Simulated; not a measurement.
PIr2: pressure and energy above given cell as volume ratio varies

All results are calculated. Plane-wave density functional theory, PAW datasets, Gaussian smearing 0.05 eV: equation of state, the given cell scaled in volume with shape and atoms relaxed at each volume.

The cell before it is scaled or strained (space group Fm-3m, No. 225):
```
cell vectors (Å)
   0.0000     2.7740     2.7740
   2.7740     0.0000     2.7740
   2.7740     2.7740     0.0000
atoms (fractions of the cell vectors)
P   0.00000  0.00000  0.00000
Ir  0.25000  0.25000  0.25000
Ir  0.75000  0.75000  0.75000
```

Settings of every row: paw set soft_2; functional r2SCAN; spin treatment none; moment partition spheres; spin axis none; wave cutoff 500 eV; k mesh 10x10x10; symmetry use detected.

Atom hubbard u: 0 on all atoms.

Limits: no spin-orbit coupling, which can matter with elements this heavy.

| row | volume ratio | V (Å³/atom) | pressure (GPa) | energy above given cell (meV per atom) |
| --- | --- | --- | --- | --- |
| 1 | 0.96 | 13.661 | 13.568 | 23.08 |
| 2 | 0.98 | 13.945 | ? | ? |
| 3 | 1 | 14.23 | -0.03 | 0 |
| 4 | 1.02 | 14.515 | -5.709 | 5.2 |
| 5 | 1.04 | 14.799 | -10.745 | 19.9 |
| 6 | 1.07 | 15.226 | -17.243 | 57.46 |

Question: what pressure and energy above given cell should row 2 give?

Worked fit of pressure. Take u = (V_r/V)^(2/3) − 1 with V_r = 14.515 Å³ an atom, which is twice the finite (Eulerian) strain; such expansions in the strain, on which the Birch-Murnaghan equation of state is built, carry the rest volume and the bulk modulus. The shown rows have u = 0.04125, 0.01331, 0, -0.01283, -0.03138. Least squares give pressure = −5.7184 + 410.42 × u + 1382.21 × u² GPa; a straight line predicts inner rows, each left out in turn, worse (root mean square 0.88 against 0.023 GPa). The rows lie off it by 0.005, -0.019, 0.009, 0.012, -0.007 (root mean square 0.011 GPa). The pressure vanishes at u = 0.0133, or V = 14.23 Å³ an atom, and there the bulk modulus with shape and atoms relaxed is B = −V dP/dV = (2/3)(1 + u) dP/du = 302 GPa. The withheld row has u = 0.02707, so the fit gives −5.7184 + 410.42 × (0.02707) + 1382.21 × (0.02707)² = 6.405 GPa.

The calculation gave 6.367 GPa. The fit lies 0.038 GPa (0.12 % of the column's range) above it; its largest miss of a shown row is 0.019 GPa.

Worked fit of energy above given cell. Take u = (V_r/V)^(2/3) − 1 with V_r = 14.515 Å³ an atom, which is twice the finite (Eulerian) strain; such expansions in the strain, on which the Birch-Murnaghan equation of state is built, carry the rest volume and the bulk modulus. The shown rows have u = 0.04125, 0.01331, 0, -0.01283, -0.03138. Least squares give energy above given cell = 5.179 − 760.87 × u + 28935.5 × u² meV per atom; a straight line predicts inner rows, each left out in turn, worse (root mean square 18 against 0.24 meV per atom). The rows lie off it by 0.05, -0.18, 0.02, 0.20, -0.09 (root mean square 0.13 meV per atom). Its lowest point lies at u = 0.0131, or V = 14.23 Å³ an atom, and the curvature there gives the bulk modulus with shape and atoms relaxed, B = (4/9)(1 + u)² E″(u)/V = 297 GPa. The withheld row has u = 0.02707, so the fit gives 5.179 − 760.87 × (0.02707) + 28935.5 × (0.02707)² = 5.79 meV per atom.

The calculation gave 5.51 meV per atom. The fit lies 0.28 meV per atom (5.1 % of the value, 0.49 % of the column's range) above it; its largest miss of a shown row is 0.20 meV per atom.

Run times: 6 of the runs behind this (r2SCAN single point; inputs of 3 atoms) took 0.58 to 5.1 s of wall time each (median 0.64 s), on 4 threads of AMD EPYC 9R45 (Zen 5). Launch command: `dft run input.yaml --threads 4 --pin off --max-ram 7168MiB --backend cpu --events-out ev --progress --plain --runs-dir out`. The hosts were shared, and the program was a development build.
